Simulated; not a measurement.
**ZrO2: how the free axis answers a strain**

ZrO2, Fm-3m, a = 5.116 Å. This isn't the usual stable structure of the compound. The program: PBE, PAW, 420 eV, Γ-centred 6×6×6 mesh on 6 atoms, Gaussian smearing 0.02 eV; no spin polarisation. Series: biaxial strain in the a-b plane, c and atoms relaxed; x is the strain in per cent. The axes a, b, c are those of the computed cell (3.617, 3.617, 5.116 Å), along [1 1 0], [-1 1 0], [0 0 1] of the cell named above. y is the change of c in per cent of 5.116 Å.

| x (%) | y (%) |
| --- | --- |
| -4.5 | ? |
| -3.0 | 1.20 |
| -1.5 | 0.57 |
| 0.0 | 0.00 |
| 1.5 | -0.51 |
| 3.0 | -0.97 |
| 4.5 | -1.38 |

Question: Fit y = c1 x + c2 x² to the other rows, say what c1 measures, and predict the missing y.

Answer: Least squares on the rows shown. y = −0.3620 x + 0.01244 x². With no stress along c, c1 = −2C12/C11 = -0.362. At x = -4.5 the fit asked for gives 1.88 %. The run gave 1.88 %, the same to the digits shown.

Timing: 14 of the runs behind this (inputs of 6 atoms) took 5 to 23 s of wall time each (median 12 s), on one thread of Intel Xeon Platinum 8259CL (Skylake/Cascade Lake) or Intel Xeon Platinum 8488C (Sapphire Rapids). The hosts were shared with other jobs. The program was a development build.
